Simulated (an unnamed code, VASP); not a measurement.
Al2O3: VASP beside the unnamed code

```
Al O
1.0
     2.88432    0.00000    0.00000
    -1.44216    2.49790    0.00000
     0.00000    0.00000    9.33675
Al O
2 3
Direct
  0.00000 0.00000 0.85001
  0.00000 0.00000 0.14999
  0.33333 0.66667 0.77768
  0.66667 0.33333 0.00000
  0.33333 0.66667 0.22232
```

Measurements of this composition are mostly on another form, of space group No. 167.

Alike in both runs: task relaxation of cell and atoms; functional PBEsol; k mesh 11 × 11 × 3; occupations fermi-dirac, width 0.05 eV; no spin polarisation.

```csv
,VASP,unnamed code
version,VASP 6.6.1,unnamed code
potentials or method,"VASP PAW PBE potentials, release 64 (Al, O)",unnamed-code PAW
plane-wave cutoff (eV),600,420
valence electrons in the cell,24,24
```

The unnamed code gave:

```
gap on the k mesh at the Fermi level, each at its own relaxed structure (eV) : 4.93
relaxed volume (Å³/atom)                                                     : 13.25
relaxed cell length with the largest relative difference (Å)                 : 9.337
energy change over the relaxation (meV/atom)                                 : -3
```

Task: Estimate VASP's values.

Result: gap on the k mesh at the Fermi level, each at its own relaxed structure (eV): 4.71; relaxed volume (Å³/atom): 11.12; relaxed cell length with the largest relative difference (Å): 7.827; energy change over the relaxation (meV/atom): -6.

One of these differences is far larger than is usual between the two programs; its cause wasn't traced.

Caveats: the volume moved by over 15 % (VASP); the PAW data sets were made with another functional, which shifts forces and pressure a little (VASP); an odd mesh through Γ misses points on the zone boundary, where band edges often lie (VASP); odd divisions of the mesh miss points on the zone boundary, where band edges often lie, so the gap on the mesh can be too wide (unnamed code); the plane-wave basis is chosen anew once the cell has moved, so the energies of steps on either side of that aren't comparable (unnamed code); the pressure holds a Pulay correction of +0.6 GPa for the finite cutoff (unnamed code); the PAW data sets come from PBE, with cores solved anew for the run's functional, which leaves a small shift of forces and pressure (unnamed code). Expect the measured gap to be larger: semilocal functionals such as PBEsol lack the derivative discontinuity.

Time and hardware:

- unnamed code: 17 s of wall time on 2 threads of an Intel Xeon Platinum 8259CL (Skylake/Cascade Lake), started by `dft run input.yaml --threads 2 --pin off --max-ram 5632MiB --backend cpu --events-out ev --progress --plain --runs-dir out`.

Each run was timed once on a shared host, so it is rough. The unnamed code's time covers its whole relaxation, of 8 steps. The unnamed code was a development build.
